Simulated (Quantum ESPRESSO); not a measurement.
Runs of Quantum ESPRESSO 7.5 on AlAs. It takes space group F-43m (No. 216, cubic). The conventional cell has a = 5.661 Å, b = 5.661 Å, c = 5.661 Å, α = 90.00°, β = 90.00°, γ = 90.00°. Around As (site symmetry -43m) lie 4 Al at 2.45 Å. Around Al (site symmetry -43m) lie 4 As at 2.45 Å. 

```csv
level,k mesh,SCF threshold,form of the LDA correlation,symmetry,gap on the mesh (eV),pressure (GPa)
RPBE,8 × 8 × 8,4e-10 Ry,-,-,1.53,4.1
PBEsol,8 × 8 × 8,4e-10 Ry,-,-,1.26,1.5
revPBE,8 × 8 × 8,4e-10 Ry,-,-,(c),3.8
AM05,8 × 8 × 8,4e-10 Ry,-,-,(a),(b)
LDA,8 × 8 × 8,4e-10 Ry,PZ81,-,1.24,0.1
rSCAN,6 × 6 × 6,1e-08 Ry,-,off,1.68,1.9
SCAN,6 × 6 × 6,1e-08 Ry,-,off,1.68,1.7
r2SCAN,6 × 6 × 6,1e-08 Ry,-,off,1.69,(d)
```

Alike in all rows: task band structure; potentials or basis SG15 PBE 1.2; no spin polarisation; cell as given; cutoff (eV) 1020; smearing fermi-dirac 0.05 eV.

Q: Estimate the missing entries.

A: (a) 1.32; (b) 1.8; (c) 1.50; (d) 2.0.

Caveats: the potentials were made for another functional, which shifts forces and pressure.

A k mesh can miss the band edges, and the runs leave out spin-orbit coupling on As.

Runs at the PBE level aren't shown here.

Time and hardware: 8 timed runs behind this (inputs of 2 atoms) needed 55 s to 7 min of wall time each (median 58 s), on one thread of Intel Xeon Platinum 8223CL (Skylake/Cascade Lake). Among them: PBEsol band structure, 55 s; LDA band structure, 57 s; rSCAN band structure, 6.5 min; SCAN band structure, 7 min. This isn't a like-for-like benchmark. The hosts were shared with other jobs.
